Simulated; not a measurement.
The system is Tl.

```
Tl
1.0
     3.45600    0.00000    0.00000
    -1.72800    2.99298    0.00000
     0.00000    0.00000    5.52500
Tl
2
Cartesian
  1.7280 0.9977 4.1438
  0.0000 1.9953 1.3813
```

Base run:

* Program: an electronic-structure code
* Functional: BLYP
* Potentials or basis: all-electron LAPW, scalar-relativistic
* Cutoff: 167 eV
* Density cutoff: 669 eV
* Basis error allowed: 0.001 eV/atom
* k mesh: 9 × 9 × 5
* Occupations: fermi-dirac, width 0.05 eV
* Spin: no spin polarisation

Its results: pressure 7.2 GPa.

Task: The run is repeated on the same cell with these changes: functional from BLYP to r2SCAN. What comes out?

Result: Pressure 2.1 GPa.

Not every run made on this cell is shown here.

Time and hardware: of two timed runs behind this, the shorter needed 18 s of wall time and the longer 20 s, on one thread of Arm Neoverse V1 or Arm Neoverse V2. Shared hosts; development build.
